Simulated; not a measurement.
# Zn (Fm-3m): relaxation of cell and atoms with RPBE+D3(BJ)

Aim: the relaxation of cell and atoms of Zn with RPBE+D3(BJ).

Everything below comes from runs of the program. Logs are shortened: lines on timing, memory, paths and dates and some standing lists are left out, and cuts for length are marked.

## Step 1: The structure

The structure is cubic, space group Fm-3m (No. 225). The conventional cell has a = 3.930 Å, b = 3.930 Å, c = 3.930 Å, α = 90.00°, β = 90.00°, γ = 90.00°. Zn (site symmetry m-3m) is surrounded by 12 Zn at 2.78 Å.

This isn't the form of Zn at room conditions, which is hcp.

## Step 2: Relaxation of cell and atoms, RPBE+D3(BJ)

input.yaml reads:

```yaml
crystal:
  lattice:
    - [0.0, 1.964776, 1.964776]
    - [1.964776, 0.0, 1.964776]
    - [1.964776, 1.964776, 0.0]
  atoms:
    - { symbol: Zn, position: [0.0, 0.0, 0.0] }
hamiltonian:
  xc: rpbe
  pseudopotentials: { kind: paw }
  dispersion: d3bj
kpoints:
  mp_grid: { grid: [12, 12, 12] }
scf:
  occupations: { method: fermi_dirac, width: 0.05 }
output:
  forces: true
  stress: true
  eigenvalues: true
relax:
  f_tol: 0.01
  max_steps: 40
  cell: { stress_tol: 0.05 }
```

Potentials or basis: built-in PAW.

On the command line:

```sh
dft run input.yaml --threads 2 --pin off --max-ram 5632MiB --backend cpu --events-out ev --progress --plain --runs-dir out
```

Log:

```text
Warning: RAYON_NUM_THREADS=2 ignored (pool sized by the plan → 2); use --threads N
Engine: dft, aarch64-unknown-linux-gnu
Pseudopotentials: kind: paw
Pseudopotential: Zn, paw, valence charge 12, recommended cutoff 420 eV (normal), Zn.paw
Functional definition: RPBE
  parameter kappa = 0.804
  parameter beta = 0.06672455060314922
  exchange = rpbe_x(kappa = kappa, mu = beta*pi^2/3)
  correlation = pbe_c(beta = beta)
Crystal: 1 atoms, lattice volume = 15.169 Å³
Basis set: ecut = 420 eV, 307 PW (Γ), exchange–correlation on 40×40×40 points (8 copies of the dense FFT grid, shifted against one another)
Bands: 10, of which v1, the nominal top of the filled ones, is band 6 counted from 1 (5 counted from 0)
Symmetry: 48 space group operations
Space group: Fm-3m (ITA 225), of the structure as read, at distance tolerance 2.5e-5 Å
k-points: 72 of 1728
Non-local potential: Zn, projectors of the file, l = 0: 2, l = 1: 2, l = 2: 3, l = 3: 1
PAW form: soft (Blöchl's): semilocal exchange-correlation on the pseudo side does not see the compensation charge
PAW frozen core: Zn, regenerated for the run's functional, and the local potential with it (the file was generated under x = pbe(κ = 0.804, μ = 0.2195149727645171), c = pbe(β = 0.06672455060314922))
PAW one-centre angular grid: Zn, 590 points (default); XC on 64 Gauss nodes
Initial density: superposition of atomic densities (neutral atoms: chi_scale 0, normalization atom), corrected by the library's trained network
Initial wavefunctions: pseudopotential atomic-orbital guess
Functional: x = rpbe, c = pbe(β = 0.06672455060314922)
SCF iter   1: F=—  HF=-3326.326715 eV  |F-HF|=—  |Δ(HF+E_count)|=         —  Δρ=7.16e-3  dr2=3.72e-3  ethr=1.77e-3  ⟨swp⟩=4.9  Hψ=4627  notcnv=0
preconditioner: auto → none  [insulator: Δε(μ)=0.142 eV  Ē_g=17.107 eV  σ=0.050 eV  W_gap=0.55  n_scr=0 (ndim 8)  ℏωp=33.0 eV  f_vac=0.000  D(μ)=0.40/eV (n_scr^D=0)  ε∞_Penn≈4.7]
SCF iter   2: F=—  HF=-3326.326532 eV  |F-HF|=—  |Δ(HF+E_count)|=   1.83e-4  Δρ=4.97e-3  dr2=2.29e-3  ethr=3.10e-5  ⟨swp⟩=2.0  Hψ=1998  notcnv=0  defer=1
SCF iter   3: F=—  HF=-3326.325360 eV  |F-HF|=—  |Δ(HF+E_count)|=   1.17e-3  Δρ=6.54e-4  dr2=5.51e-5  ethr=1.90e-5  ⟨swp⟩=2.0  Hψ=1382  notcnv=0  defer=1
SCF iter   4: F=—  HF=-3326.325390 eV  |F-HF|=—  |Δ(HF+E_count)|=   3.05e-5  Δρ=7.18e-4  dr2=4.08e-5  ethr=4.59e-7  ⟨swp⟩=2.0  Hψ=1153  notcnv=0  defer=1
SCF iter   5: F=—  HF=-3326.325381 eV  |F-HF|=—  |Δ(HF+E_count)|=   9.44e-6  Δρ=4.23e-4  dr2=1.48e-5  ethr=3.40e-7  ⟨swp⟩=1.0  Hψ=730  notcnv=0  defer=1
SCF iter   6: F=—  HF=-3326.325376 eV  |F-HF|=—  |Δ(HF+E_count)|=   5.15e-6  Δρ=7.65e-5  dr2=4.85e-7  ethr=1.23e-7  ⟨swp⟩=2.4  Hψ=1144  notcnv=0  defer=1
SCF iter   7: F=-3326.325375 eV  HF=-3326.325375 eV  |F-HF|=1.72e-9  |Δ(HF+E_count)|=   1.56e-7  Δρ=5.12e-6  dr2=2.08e-9  ethr=8.33e-10  ⟨swp⟩=5.3  Hψ=3417  notcnv=0
SCF 1 converged in 7 iterations: F = -3326.325375 eV  dr2 = 2.08e-9
relax step   1: F+E_penalty+E_count = -3326.32537540 eV  Δ(F+E_penalty+E_count) = +0.000e0 eV  max|allowed force component| = 0.000e0 eV/Å  Δτ_max = 0.0000 Å  P = -21.159 GPa  Ω = 15.169 Å³  (7 SCF iters, dr2 threshold 1.00e-7 eV, accepted)
Crystal: 1 atoms, lattice volume = 13.057 Å³
Basis set: ecut = 420 eV, 259 PW (Γ), exchange–correlation on 40×40×40 points (8 copies of the dense FFT grid, shifted against one another)
Initial density: handed on by an earlier stage of this run
Initial wavefunctions: those handed on with the density
iter 1 solved again at ethr=2.14e-4 eV; its pass at ethr=3.10e-3 eV (dr2=2.57e-2 eV) is discarded
SCF iter   1: F=—  HF=-3326.560063 eV  |F-HF|=—  |Δ(HF+E_count)|=         —  Δρ=1.74e-2  dr2=2.61e-2  ethr=2.14e-4  ⟨swp⟩=1.0  Hψ=7019  notcnv=0
preconditioner: auto → none  [insulator: Δε(μ)=0.168 eV  Ē_g=18.342 eV  σ=0.050 eV  W_gap=0.52  n_scr=0 (ndim 8)  ℏωp=35.6 eV  f_vac=0.000  D(μ)=0.19/eV (n_scr^D=0)  ε∞_Penn≈4.8]
SCF iter   2: F=—  HF=-3326.554526 eV  |F-HF|=—  |Δ(HF+E_count)|=   5.54e-3  Δρ=6.84e-3  dr2=2.46e-3  ethr=2.14e-4  ⟨swp⟩=2.5  Hψ=1492  notcnv=0
SCF iter   3: F=—  HF=-3326.551808 eV  |F-HF|=—  |Δ(HF+E_count)|=   2.72e-3  Δρ=2.13e-3  dr2=5.03e-4  ethr=2.05e-5  ⟨swp⟩=2.0  Hψ=1943  notcnv=0
SCF iter   4: F=—  HF=-3326.551618 eV  |F-HF|=—  |Δ(HF+E_count)|=   1.90e-4  Δρ=2.74e-4  dr2=6.66e-6  ethr=4.20e-6  ⟨swp⟩=2.0  Hψ=1106  notcnv=0
SCF iter   5: F=—  HF=-3326.551620 eV  |F-HF|=—  |Δ(HF+E_count)|=   2.00e-6  Δρ=4.16e-5  dr2=6.94e-8  ethr=8.33e-10  ⟨swp⟩=4.4  Hψ=4204  notcnv=0
[... 44 lines left out ...]
SCF iter   5: F=—  HF=-3326.587525 eV  |F-HF|=—  |Δ(HF+E_count)|=   3.06e-7  Δρ=5.21e-7  dr2=2.38e-11  ethr=1.92e-10  ⟨swp⟩=2.6  Hψ=1068  notcnv=0
SCF iter   6: F=-3326.587525 eV  HF=-3326.587525 eV  |F-HF|=9.09e-13  |Δ(HF+E_count)|=  8.69e-11  Δρ=4.31e-8  dr2=9.96e-14  ethr=1.00e-12  ⟨swp⟩=5.7  Hψ=2962  notcnv=0
SCF 6 converged in 6 iterations: F = -3326.587525 eV  dr2 = 9.96e-14
relax step   6: F+E_penalty+E_count = -3326.58752497 eV  Δ(F+E_penalty+E_count) = +2.566e-3 eV  max|allowed force component| = 0.000e0 eV/Å  Δτ_max = 0.0000 Å  P = -0.085 GPa  Ω = 12.041 Å³  stress off target by 8.52e-2 GPa  SCF on the basis re-selected at this cell (its energy is not comparable with the rows above)  (6 SCF iters)
basis re-selected at this cell: Δ(F+E_penalty+E_count) = +2.566e-3 eV, ΔP = -0.066 GPa vs the last step (what re-selecting the basis moved, of the pressure what is left beyond the Pulay correction that the steps carried, after the strain that the cell walked since its last selection, with what the two solves' SCF thresholds leave and, on support functions, any second-order correction that the steps lacked; it is no measure of the basis error at this ecutwfc). The dense FFT grid was sized anew with the basis: this SCF ran on 18×18×18 points, the steps before it on 20×20×20, so part of this shift can come from that change (see relax.cell in the input reference). This SCF's stress stands 8.52e-2 GPa from its target on what of the cell is left free (relax.cell.stress_tol is 5.00e-2 GPa) and its largest allowed force component is 0.00e0 eV/Å (relax.f_tol is 1.00e-2 eV/Å): not within both, so this SCF does not close the relaxation
Crystal: 1 atoms, lattice volume = 12.034 Å³
iter 1 solved again at ethr=3.39e-9 eV; its pass at ethr=3.10e-3 eV (dr2=4.07e-7 eV) is discarded
SCF iter   1: F=—  HF=-3326.587532 eV  |F-HF|=—  |Δ(HF+E_count)|=         —  Δρ=8.01e-5  dr2=4.96e-7  ethr=3.39e-9  ⟨swp⟩=2.3  Hψ=6261  notcnv=0
preconditioner: auto → none  [metal: Δε(μ)=0.156 eV  Ē_g=19.405 eV  σ=0.050 eV  W_gap=0.47  n_scr=0 (ndim 8)  ℏωp=37.1 eV  f_vac=0.000  D(μ)=0.19/eV (n_scr^D=0)]
SCF iter   2: F=—  HF=-3326.587536 eV  |F-HF|=—  |Δ(HF+E_count)|=   3.37e-6  Δρ=2.86e-5  dr2=3.83e-8  ethr=3.39e-9  ⟨swp⟩=2.0  Hψ=1136  notcnv=0
SCF iter   3: F=-3326.587536 eV  HF=-3326.587536 eV  |F-HF|=6.65e-9  |Δ(HF+E_count)|=   4.77e-8  Δρ=1.00e-5  dr2=9.78e-9  ethr=1.51e-10  ⟨swp⟩=5.6  Hψ=3548  notcnv=0
SCF 7 converged in 3 iterations: F = -3326.587536 eV  dr2 = 9.78e-9
relax step   7: F+E_penalty+E_count = -3326.58753576 eV  Δ(F+E_penalty+E_count) = -1.079e-5 eV  max|allowed force component| = 0.000e0 eV/Å  Δτ_max = 0.0000 Å  P = +0.000 GPa  Ω = 12.034 Å³  energy of the carried Pulay correction = +9.082e-6 eV  (3 SCF iters, dr2 threshold 1.81e-8 eV, accepted)
iter 1 solved again at ethr=1.52e-9 eV; its pass at ethr=3.10e-3 eV (dr2=1.83e-7 eV) is discarded
SCF iter   1: F=—  HF=-3326.587532 eV  |F-HF|=—  |Δ(HF+E_count)|=         —  Δρ=1.01e-5  dr2=9.87e-9  ethr=1.52e-9  ⟨swp⟩=3.9  Hψ=7324  notcnv=0
preconditioner: auto → none  [metal: Δε(μ)=0.156 eV  Ē_g=19.406 eV  σ=0.050 eV  W_gap=0.47  n_scr=0 (ndim 8)  ℏωp=37.1 eV  f_vac=0.000  D(μ)=0.19/eV (n_scr^D=0)]
SCF iter   2: F=—  HF=-3326.587536 eV  |F-HF|=—  |Δ(HF+E_count)|=   3.49e-6  Δρ=2.94e-6  dr2=3.36e-10  ethr=8.23e-11  ⟨swp⟩=2.2  Hψ=1164  notcnv=0
SCF iter   3: F=—  HF=-3326.587536 eV  |F-HF|=—  |Δ(HF+E_count)|=  4.82e-10  Δρ=2.24e-6  dr2=4.76e-10  ethr=2.80e-12  ⟨swp⟩=2.2  Hψ=1207  notcnv=0
SCF iter   4: F=—  HF=-3326.587536 eV  |F-HF|=—  |Δ(HF+E_count)|=  1.08e-10  Δρ=6.82e-7  dr2=1.64e-11  ethr=2.80e-12  ⟨swp⟩=2.1  Hψ=1097  notcnv=0
SCF iter   5: F=-3326.587536 eV  HF=-3326.587536 eV  |F-HF|=0.00e0  |Δ(HF+E_count)|=  3.64e-11  Δρ=1.12e-7  dr2=4.34e-13  ethr=1.00e-12  ⟨swp⟩=5.3  Hψ=2784  notcnv=0
SCF 8 converged in 5 iterations: F = -3326.587536 eV  dr2 = 4.34e-13
relax step   8: F+E_penalty+E_count = -3326.58753576 eV  Δ(F+E_penalty+E_count) = -2.482e-9 eV  max|allowed force component| = 0.000e0 eV/Å  Δτ_max = 0.0000 Å  P = +0.000 GPa  Ω = 12.034 Å³  stress off target by 1.53e-4 GPa  SCF on the basis re-selected at this cell (its energy is not comparable with the rows above)  (5 SCF iters)
basis re-selected at this cell: Δ(F+E_penalty+E_count) = -2.482e-9 eV, ΔP = -0.000 GPa vs the last step (what re-selecting the basis moved, of the pressure what is left beyond the Pulay correction that the steps carried, after the strain that the cell walked since its last selection, with what the two solves' SCF thresholds leave and, on support functions, any second-order correction that the steps lacked; it is no measure of the basis error at this ecutwfc). This SCF's stress stands 1.53e-4 GPa from its target on what of the cell is left free (relax.cell.stress_tol is 5.00e-2 GPa) and its largest allowed force component is 0.00e0 eV/Å (relax.f_tol is 1.00e-2 eV/Å): within both
SCF converged after 5 iterations
Free energy (F): -3326.587536 eV
Harris-Foulkes:  -3326.587536 eV  (|F-HF|=0.00e0)
Internal energy: -3326.585946 eV  (E = F + TS)
E sigma→0 (E₀):  -3326.586741 eV
Entropy (-TS):   -0.001590 eV (-1.590 meV/atom)
Fermi energy:    15.294471 eV
--- Per-component energies (eV) ---
  E_band       = 90.064052
  E_kinetic    = 133.564744
  E_local      = -1373.607142  (includes V_loc(G=0)·N_el)
  E_nonlocal   = 608.799913
  E_hartree    = 581.687446
  E_xc         = -139.933858
  E_vxc        = -54.756255  (∫ρ·V_xc dr)
  E_paw        = -1827.815512  (= ΣΔE_a)
  E_vpaw       = -387.311704  (= ΣTr[D̂ρ^β])
  E_aug_tail   = -0.000372  (compensation charges beyond the density's cutoff)
  E_ewald      = -1306.732853
  E_disp       = -2.474316  (pairwise vdW)
  E_core_change = -0.073995  (= ΣΔE_core)
  E_smearing   = -0.001590  (= −TS)
  E_closure    = -0.000000  (closes the sum)
  Σ components = -3326.587536   (vs F -3326.587536, Δ=0.00e0)
--- Forces (eV/Å), atoms counted from 1 ---
  atom   1  Zn     0.00000000    -0.00000000     0.00000000
  max |Σ_I F_I| component: 5.34e-32 eV/Å
--- Stress (GPa, compression-positive) ---
        0.000153       0.000000       0.000000
        0.000000       0.000153       0.000000
        0.000000       0.000000       0.000153
  P = ⅓ Tr σ = 0.0002 GPa (0.002 kbar)
--- Band table (eV; the first three rows and the last of 72) ---
  k-point 0: bands = ["2.7233", "6.7821", "6.7821", "6.7821", "7.3672", "7.3672", "35.1000", "36.6540", "36.6540", "36.6540"]
  k-point 1: bands = ["2.9692", "6.7525", "6.8167", "6.8167", "7.3566", "7.3566", "32.4841", "35.5280", "35.8263", "35.8263"]
  k-point 2: bands = ["3.6789", "6.7021", "6.8857", "6.8857", "7.3556", "7.3556", "27.9769", "34.7456", "34.7456", "35.2379"]
  k-point 71: bands = ["6.1687", "6.5641", "6.5641", "7.3828", "7.8986", "17.5327", "17.5327", "19.5309", "19.7359", "39.8972"]
--- Relaxed structure (6 steps of the walk, 6 accepted, 2 SCFs on fresh bases) ---
  F+E_penalty+E_count = -3326.58753576 eV   max|allowed force component| = 0.000e0 eV/Å   (the final SCF, on the basis selected at the relaxed cell)
  cell:  # Å, volume = 12.0340 Å³
    - [-4.5137832404600385e-33, 1.8188369400864914, 1.8188369400864914]
    - [1.8188369400864914, -2.874307169268532e-33, 1.8188369400864914]
    - [1.8188369400864914, 1.8188369400864914, -1.116802049866295e-33]
  atoms:
    - { symbol: Zn, position: [0.0, 0.0, 0.0] }
```

Run time: 4.5 s. Hardware: 2 threads of Arm Neoverse V1, shared host; peak memory 0.28 GiB.

What came out:

| Property | Result |
| --- | --- |
| Free energy | -3326.5875 eV |
| Relaxed volume | 12.03 Å³/atom |
| Relaxed cell | a = 2.572 Å, b = 2.572 Å, c = 2.572 Å, α = 60.00°, β = 60.00°, γ = 60.00° |
| Space group after relaxing (to 0.05 Å) | Fm-3m (No. 225) |
| Energy gained by relaxing | 262.2 meV/atom |
| Ionic steps | 8 |
| Pressure after relaxing | 0.0 GPa |
| Band gap on the k mesh | none (metal or under the smearing width) |

The path:
| step | energy change (eV) | largest force (eV/Å) | volume (Å³) |
| --- | --- | --- | --- |
| 1 | 0.0000 | 0.0000 | 15.17 |
| 2 | -0.2262 | 0.0000 | 13.06 |
| 3 | -0.2469 | 0.0000 | 11.40 |
| 4 | -0.2642 | 0.0000 | 12.13 |
| 5 | -0.2647 | 0.0000 | 12.04 |
| 6 | -0.2622 | 0.0000 | 12.04 |
| 7 | -0.2622 | 0.0000 | 12.03 |
| 8 | -0.2622 | 0.0000 | 12.03 |

Final structure:
```cif
data_structure
_symmetry_space_group_name_H-M 'P 1'
_symmetry_Int_Tables_number 1
_cell_length_a 2.5722
_cell_length_b 2.5722
_cell_length_c 2.5722
_cell_angle_alpha 60.000
_cell_angle_beta 60.000
_cell_angle_gamma 60.000
_cell_volume 12.03
loop_
_atom_site_label
_atom_site_type_symbol
_atom_site_fract_x
_atom_site_fract_y
_atom_site_fract_z
_atom_site_occupancy
Zn1 Zn 0.00000 0.00000 0.00000 1
```

Caveat: the volume moved by over 15 %; the plane-wave basis is chosen anew once the cell has moved, so the energies of steps on either side of that aren't comparable; pairwise dispersion overbinds metals, which lowers pressure and volume; the PAW data sets come from PBE, with cores solved anew for the run's functional, which leaves a small shift of forces and pressure.
